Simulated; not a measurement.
SiO2:

```xyz
9
Lattice="4.9150 0.0000 0.0000 -2.4575 4.2565 0.0000 0.0000 0.0000 5.4313" Properties=species:S:1:pos:R:3 pbc="T T T"
Si    2.3047    0.0000    1.8104
Si   -1.1523    1.9959    3.6209
Si    1.3051    2.2606    0.0000
O     2.7648    2.4969    4.7892
O     3.2374    0.6137    2.9788
O     1.3702    1.1459    1.1683
O    -1.0873    3.1105    2.4525
O     0.7800    3.6428    0.6421
O     0.3073    1.7596    4.2630
```

The cell comes from a database or a generator and needn't be the stable form of this composition.

A run of the program on this cell left the log below. Logs are shortened: lines on timing, memory, paths and dates and some standing lists are left out, and cuts for length are marked.

```text
Warning: RAYON_NUM_THREADS=4 ignored (pool sized by the plan → 4); use --threads N
scf.n_extra_bands = 22 over 24 filled bands (N_el = 48.0): the run solves 46 bands
Engine: dft, aarch64-unknown-linux-gnu
Pseudopotentials: kind: paw
Pseudopotential: Si, paw, valence charge 4, recommended cutoff 420 eV (normal), Si.paw
Pseudopotential: O, paw, valence charge 6, recommended cutoff 420 eV (normal), O.paw
Functional definition: BLYP
  parameter beta = 0.0042
  parameter a = 0.04918
  parameter b = 0.132
  parameter c = 0.2533
  parameter d = 0.349
  exchange = b88_x(beta = beta)
  correlation = lyp_c(a = a, b = b, c = c, d = d)
Crystal: 9 atoms, lattice volume = 113.625 Å³
Basis set: ecut = 420 eV, 2209 PW (Γ), exchange–correlation on 72×72×80 points (8 copies of the dense FFT grid, shifted against one another)
Bands: 46, of which v1, the nominal top of the filled ones, is band 24 counted from 1 (23 counted from 0)
Symmetry: 6 space group operations
Space group: P3121 (ITA 152), of the structure as read, at distance tolerance 4.8e-5 Å
k-points: 27 of 180 (time reversal used)
Non-local potential: Si, projectors of the file, l = 0: 2, l = 1: 2, l = 2: 2
Non-local potential: O, projectors of the file, l = 0: 2, l = 1: 2, l = 2: 1
PAW form: soft (Blöchl's): semilocal exchange-correlation on the pseudo side does not see the compensation charge
PAW frozen core: Si, regenerated for the run's functional, and the local potential with it (the file was generated under x = pbe(κ = 0.804, μ = 0.2195149727645171), c = pbe(β = 0.06672455060314922))
[... 24 lines left out ...]
  E_kinetic    = 1210.642967
  E_local      = -2965.877083  (includes V_loc(G=0)·N_el)
  E_nonlocal   = 367.564060
  E_hartree    = 1065.988675
  E_xc         = -605.979001
  E_vxc        = -700.997742  (∫ρ·V_xc dr)
  E_paw        = -2526.330393  (= ΣΔE_a)
  E_vpaw       = -235.576955  (= ΣTr[D̂ρ^β])
  E_aug_tail   = 0.015989  (compensation charges beyond the density's cutoff)
  E_ewald      = -1891.381536
  E_core_change = 0.059870  (= ΣΔE_core)
  E_smearing   = -0.000000  (= −TS)
  E_closure    = 0.000000  (closes the sum)
  Σ components = -5345.296452   (vs F -5345.296452, Δ=0.00e0)
--- Forces (eV/Å), atoms counted from 1 ---
  atom   1  Si    -0.00956801    -0.00000000     0.00000000
  atom   2  Si     0.00478401    -0.00828614    -0.00000000
  atom   3  Si     0.00478401     0.00828614     0.00000000
  atom   4  O      0.09922587     0.21114666     0.13363165
  atom   5  O      0.13324544    -0.19150546     0.13363165
  atom   6  O     -0.23247131    -0.01964120     0.13363165
  atom   7  O     -0.23247131     0.01964120    -0.13363165
  atom   8  O      0.13324544     0.19150546    -0.13363165
  atom   9  O      0.09922587    -0.21114666    -0.13363165
  max |Σ_I F_I| component: 8.33e-17 eV/Å
--- Stress (GPa, compression-positive) ---
        7.033987       0.000000       0.000000
        0.000000       7.033987      -0.000000
        0.000000      -0.000000       6.897508
  P = ⅓ Tr σ = 6.9885 GPa (69.885 kbar)
--- Band table (eV; the first three rows and the last of 27) ---
  k-point 0: bands = ["-16.5380", "-15.0336", "-15.0336", "-14.3871", "-14.3600", "-14.3600", "-5.3917", "-5.3917", "-2.6100", "-2.5756", "-2.4027", "-2.4027", "-0.1323", "-0.1323", "0.1163", "0.3549", "1.2986", "1.2986", "1.3243", "1.7641", "1.7641", "2.0672", "2.4577", "2.4577", "8.7662", "12.1289", "12.1289", "12.5845", "12.5845", "13.7644", "14.4526", "14.9872", "15.4108", "15.4108", "16.0161", "16.0161", "16.8574", "17.6803", "17.7485", "17.7485", "17.8123", "17.8123", "19.3971", "19.3971", "20.6552", "21.2882"]
  k-point 1: bands = ["-16.4608", "-15.4712", "-14.6610", "-14.3864", "-14.3720", "-14.3469", "-6.0462", "-4.5838", "-2.7640", "-2.6381", "-2.6130", "-2.1090", "-0.2152", "0.0537", "0.1683", "0.4813", "1.1183", "1.2232", "1.2934", "1.4044", "1.7435", "2.1661", "2.4981", "2.6363", "9.1549", "11.9671", "12.1579", "12.1754", "12.9191", "13.7623", "13.9871", "15.0653", "15.0751", "15.3148", "15.9041", "16.4279", "16.6907", "17.1974", "17.7364", "17.9259", "18.0568", "18.2552", "18.9360", "19.9560", "20.4692", "20.5461"]
  k-point 2: bands = ["-16.2374", "-15.8932", "-14.4422", "-14.3844", "-14.3800", "-14.3381", "-6.4148", "-3.7817", "-3.1445", "-2.7552", "-2.7310", "-1.8794", "-0.0616", "0.1530", "0.2076", "0.6842", "0.8859", "0.9539", "1.0830", "1.2688", "1.5916", "2.4082", "2.6293", "2.6477", "10.1230", "11.2661", "11.9357", "12.2375", "12.9399", "13.3894", "14.2094", "14.5842", "14.6252", "15.6544", "15.8445", "16.5158", "16.6822", "16.8313", "17.3958", "18.2842", "18.2904", "18.5003", "18.9012", "19.9510", "20.5264", "20.5853"]
  k-point 26: bands = ["-15.9502", "-15.4419", "-15.2277", "-14.4757", "-14.4352", "-14.4057", "-5.0846", "-4.6059", "-3.7141", "-2.4272", "-2.1884", "-2.1673", "-0.4550", "-0.0204", "0.0002", "0.8169", "0.8462", "0.8801", "1.7013", "1.7045", "1.8688", "2.0948", "2.1390", "2.3297", "11.7271", "12.3691", "12.5592", "12.8774", "12.9802", "13.0479", "13.8184", "13.9141", "14.4067", "14.4669", "14.7169", "15.0005", "16.2710", "16.7829", "17.4809", "18.7787", "19.1135", "19.6533", "19.7328", "20.0458", "20.5158", "20.6745"]
```

Question: What input gives this log?

Answer: Band structure with BLYP, no spin polarisation. The files as run (others can give the same):

input.yaml
```yaml
crystal:
  lattice:
    - [4.9149661767, 0.0, 0.0]
    - [-2.4574830884, 4.2564855678, 0.0]
    - [0.0, 0.0, 5.43130114]
  atoms:
    - { symbol: Si, position: [0.46891141, 0.0, 0.3333333333] }
    - { symbol: Si, position: [0.0, 0.46891141, 0.6666666667] }
    - { symbol: Si, position: [0.53108859, 0.53108859, 0.0] }
    - { symbol: O, position: [0.85582882, 0.58660571, 0.8817756867] }
    - { symbol: O, position: [0.73077689, 0.14417118, 0.5484423533] }
    - { symbol: O, position: [0.41339429, 0.26922311, 0.21510902] }
    - { symbol: O, position: [0.14417118, 0.73077689, 0.4515576467] }
    - { symbol: O, position: [0.58660571, 0.85582882, 0.1182243133] }
    - { symbol: O, position: [0.26922311, 0.41339429, 0.78489098] }
hamiltonian:
  xc: blyp
  pseudopotentials: { kind: paw }
kpoints:
  mp_grid: { grid: [6, 6, 5] }
  band_path:
    path:
      - [[0.0, 0.0, 0.0], [0.5, 0.0, 0.0], [0.3333333333, 0.3333333333, 0.0], [0.0, 0.0, 0.0], [0.0, 0.0, 0.5], [0.5, 0.0, 0.5], [0.3333333333, 0.3333333333, 0.5], [0.0, 0.0, 0.5]]
      - [[0.5, 0.0, 0.5], [0.5, 0.0, 0.0]]
      - [[0.3333333333, 0.3333333333, 0.0], [0.3333333333, 0.3333333333, 0.5]]
    npoints: 10
scf:
  occupations: { method: fermi_dirac, width: 0.05 }
  n_extra_bands: 22
output:
  forces: true
  stress: true
  eigenvalues: true
  fatbands: false
  write_density: true
  write_potential: true
  elf: true
  volumetric_format: npy
```

Potentials or basis: built-in PAW.
Command:
```bash
$ dft run input.yaml --threads 4 --pin off --max-ram 11264MiB --backend cpu --events-out ev --progress --plain --runs-dir out
```

Caveat: the pressure holds a Pulay correction of +0.8 GPa for the finite cutoff; the PAW data sets come from PBE, with cores solved anew for the run's functional, which leaves a small shift of forces and pressure.

The BLYP band structure behind this (9 atoms in its input) needed 10 s on 4 threads of Arm Neoverse V2, with a peak memory of 0.58 GiB. The host was shared with other jobs. The program was a development build.
